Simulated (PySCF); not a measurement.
Crystal: AlP.

```xyz
2
Lattice="0.0000 2.7255 2.7255 2.7255 0.0000 2.7255 2.7255 2.7255 0.0000" Properties=species:S:1:pos:R:3 pbc="T T T"
P     4.0882    4.0882    4.0882
Al    0.0000    0.0000    0.0000
```

Base run:

```yaml
Program: PySCF 2.14.0
Functional: PBEsol
Potentials_or_basis: DZVP-MOLOPT-SR/GTH-PBE (potentials made for PBE)
k_mesh: 8 × 8 × 8
Occupations: fermi-dirac, width 0.05 eV
Spin: no spin polarisation
```

Its results: band gap on the k mesh 1.44 eV, indirect (least direct gap 3.25 eV).

Q: The run is repeated on the same cell with these changes: functional from PBEsol to PBE. What comes out?

A: Band gap on the k mesh 1.61 eV, indirect (least direct gap 3.35 eV).

Caveats: the basis of atomic orbitals isn't converged, which shifts pressures, moduli and gaps.

A k mesh can miss the band edges.

Run times: of two timed runs behind this (inputs of 2 atoms), the shorter needed 2.4 min of wall time and the longer 3 min, on 2 threads of Intel Xeon at 2.5 GHz (Skylake/Cascade Lake). The hosts were shared with other jobs.
